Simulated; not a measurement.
A plane-wave run on TlFeSe2

The input, for the program (plane waves, PAW):

```yaml
crystal:
  lattice:
    - [0.0, 5.548392, 0.0]
    - [6.050173, -2.774196, 0.0]
    - [3.391937, 0.0, -6.335233]
  atoms:
    - { symbol: Se, position: [0.5357, 0.0714, 0.7101] }
    - { symbol: Se, position: [0.4643, 0.9286, 0.2899] }
    - { symbol: Tl, position: [0.1752, 0.3504, 0.3686] }
    - { symbol: Tl, position: [0.8248, 0.6496, 0.6314] }
    - { symbol: Fe, position: [0.2493, 0.0, 0.0] }
    - { symbol: Fe, position: [0.7507, 0.0, 0.0] }
    - { symbol: Se, position: [0.1783, 0.3566, 0.9093] }
    - { symbol: Se, position: [0.8217, 0.6434, 0.0907] }
  symmetry: { tolerance: 0.0003 }
kpoints:
  mp_grid: { grid: [6, 6, 5], shift: [0, 0, 0] }
  band_path:
    path:
      - [0.0, 0.0, 0.0]
      - [0.6352612, -0.3176306, 0.0]
      - [0.3647388, -0.6823694, 0.0]
      - [0.0, -0.5, 0.0]
      - [0.0, 0.0, 0.0]
      - [0.0, -0.5, -0.5]
      - [0.47224391, -0.73612195, -0.5]
      - [0.52775609, -0.26387805, -0.5]
      - [0.0, 0.0, -0.5]
      - [0.0, 0.0, 0.0]
      - [0.5, -0.5, -0.5]
    npoints: 6
magnetization:
  spin_polarized: false
scf:
  occupations: { method: fermi_dirac }
  lower_state_search: "off"
  max_iter: 200
hamiltonian:
  pseudopotentials: { kind: paw }
  xc: pbe
basis:
  ecutwfc: 420
  fft_grid_basis: typed
output:
  forces: true
  stress: true
  eigenvalues: true
  bader: true
  populations: true
  elf: true
  write_potential: true
  volumetric_format: npy
  dos:
    e_range: [-12, 8]
    de: 0.05
    projected: { site_lists: { Fe: [Fe], Se: [Se], Tl: [Tl] } }
checkpoint:
  read: saved_state
```

The run starts from an earlier solution of this cell. 

Excerpt of what it printed:

```
SCF iter   1: F=—  Δρ=5.34e-4  dr2=4.28e-4
SCF iter   2: F=—  Δρ=3.22e-4  dr2=1.51e-4
SCF iter   3: F=—  Δρ=1.45e-4  dr2=2.53e-5
SCF iter   4: F=—  Δρ=3.66e-5  dr2=2.11e-6
SCF iter   5: F=—  Δρ=8.93e-6  dr2=1.69e-7
SCF iter   6: F=-53727.2990 eV  Δρ=4.86e-6  dr2=4.34e-8
Free energy (F): -53727.2990 eV
Harris-Foulkes:  -53727.2990 eV  (|F-HF|=2.85e-8)
Internal energy: -53727.0579 eV  (E = F + TS)
E sigma→0 (E₀):  -53727.1785 eV
Entropy (-TS):   -0.2411 eV (-30.139 meV/atom)
Fermi energy:    7.8687 eV
--- Per-component energies (eV) ---
  E_band       = -2357.8052
  E_kinetic    = 1830.0279
  E_local      = -20146.6091  (includes V_loc(G=0)·N_el)
  E_nonlocal   = -1306.3081
  E_hartree    = 9252.0172
  E_xc         = -1108.2032
  E_vxc        = -972.0298  (∫ρ·V_xc dr)
  E_paw        = -30704.8705  (= ΣΔE_a)
  E_vpaw       = -266.9041  (= ΣTr[D̂ρ^β])
  E_aug_tail   = -0.0006  (compensation charges beyond the density's cutoff)
  E_ewald      = -11543.1114
  E_smearing   = -0.2411  (= −TS)
--- Forces (eV/Å), atoms counted from 1 ---
  atom   1  Se     0.4881     0.0000    -1.3209
  atom   2  Se    -0.4881     0.0000     1.3209
  atom   3  Tl     0.1351     0.0000     0.0852
  atom   4  Tl    -0.1351     0.0000    -0.0852
  atom   5  Fe     0.0000    -0.0566     0.0000
  atom   6  Fe     0.0000     0.0566     0.0000
  atom   7  Se    -1.4675     0.0000    -0.5522
  atom   8  Se     1.4675     0.0000     0.5522
--- Stress (GPa, compression-positive) ---
       -4.6240       0.0000      -0.1340
        0.0000      -6.1348       0.0000
       -0.1340       0.0000      -4.6253
  P = ⅓ Tr σ = -5.1280 GPa (-51.280 kbar)
--- Löwdin populations: 8 sites ---
  site symbol       q [e]
     0     Se     16.1939
     1     Se     16.1939
     2     Tl     12.9022
     3     Tl     12.9022
     4     Fe     15.5124
     5     Fe     15.5124
     6     Se     16.1714
     7     Se     16.1714
  spilling = 0.0036 (of n_electrons = 122.0000)
--- Bader charges: 8 sites ---
  site symbol  charge [e]  shift [e]
     0     Se     -0.5549     0.0024
     1     Se     -0.5549     0.0024
     2     Tl      0.5509     0.0000
     3     Tl      0.5509     0.0000
     4     Fe      0.5498     0.0049
     5     Fe      0.5498     0.0049
     6     Se     -0.5458     0.0025
     7     Se     -0.5458     0.0025
```

Absolute energies hang on the potentials; compare differences alone.

Origin: a database entry at a rescaled volume. Caveats: no spin polarisation, so a magnetic state may lie lower; atoms or cell far from equilibrium.

The run behind this (8 atoms in its input) needed 2.5 min on one thread (processor not recorded). The program was a development build.
